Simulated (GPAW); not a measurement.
PrBi in GPAW: convergence with smearing width (eV)

Input of the first run (smearing width (eV) 0.5); the others differ in this setting and in those tied to it:

File run.py:

```python
from ase.dft.bandgap import bandgap
from ase.io import read, write
from ase.units import GPa
from gpaw import GPAW, PW

atoms = read('PrBi.xyz')
atoms.set_initial_magnetic_moments([0.0, 2.0])

calc = GPAW(mode=PW(800),
            xc='PBE',
            kpts={'size': (6, 6, 6), 'gamma': True},
            occupations={'name': 'methfessel-paxton', 'order': 0, 'width': 0.5},
            nbands=28,
            convergence={'density': 1e-05, 'energy': 1e-05},
            maxiter=100,
            txt='gpaw.txt')
atoms.calc = calc
energy = atoms.get_potential_energy()
forces = atoms.get_forces()
stress = atoms.get_stress()
calc.write('gs.gpw')
write('result.traj', atoms)
print(f'Energy: {energy:.6f} eV')
print('Forces (eV/A):')
print(forces.round(4))
print('Stress (GPa):', (stress / GPa).round(3))
print('Moments:', calc.get_magnetic_moments().round(3))
print('Fermi level:', round(calc.get_fermi_level(), 4), 'eV')
print(f'Gap: {bandgap(calc)[0]:.4f} eV, direct: {bandgap(calc, direct=True)[0]:.4f} eV')
```

Contents of PrBi.xyz:

```xyz
2
Lattice="0.0000000000 3.2240000000 3.2240000000 3.2240000000 0.0000000000 3.2240000000 3.2240000000 3.2240000000 0.0000000000" Properties=species:S:1:pos:R:3 pbc="T T T"
Bi     3.2240000000      3.2240000000      3.2240000000
Pr     0.0000000000      0.0000000000      0.0000000000
```

Potentials or basis: GPAW PAW data sets (gpaw-data 1.2.1), pw.

The run is started by

```console
$ OMP_NUM_THREADS=1 python run.py
```

Hardware: 1 thread of Arm Neoverse V1, with other jobs on the host.

| smearing width (eV) | energy less the tightest run, at zero smearing (meV/atom) | pressure (GPa) | largest site moment (μB) | SCF cycles | CPU time (s) | peak memory (GiB) |
| --- | --- | --- | --- | --- | --- | --- |
| 0.5 | -128.48 | 2.53 | 2.02 | 15 | 100 | 0.28 |
| 0.3 | -59.70 | 2.27 | 2.00 | 14 | 95 | 0.28 |
| 0.2 | -28.29 | 2.10 | 1.98 | 15 | 100 | 0.28 |
| 0.15 | -14.96 | 1.98 | 1.98 | 15 | 100 | 0.28 |
| 0.1 | -4.94 | 1.82 | 1.97 | 16 | 110 | 0.28 |
| 0.05 | -0.74 | 1.68 | 1.96 | 18 | 120 | 0.28 |
| 0.025 | -0.23 | 1.69 | 1.96 | 19 | 130 | 0.27 |
| 0.01 | 0.00 | 1.68 | 1.96 | 19 | 120 | 0.27 |

Against the tightest run, the energy stays within 1 meV/atom from 0.05 on; the pressure stays within 0.1 GPa from 0.05 on; the largest site moment stays within 0.02 μB from 0.15 on. Narrower smearing needs a denser k mesh, so at a fixed mesh the narrowest width isn't the most accurate. The tightest run that finished is the yardstick and may itself not be fully converged.

Caveat, for the tightest run too: one-centre terms of the f shell are cut off; the magnetic or orbital state may not be the lowest; spin-orbit coupling is left out, which moves the levels of the heavy elements; without U or exact exchange the f levels are misplaced, which can close gaps and shift moments and volumes. The state reached can hang on the start; a lower one may exist.
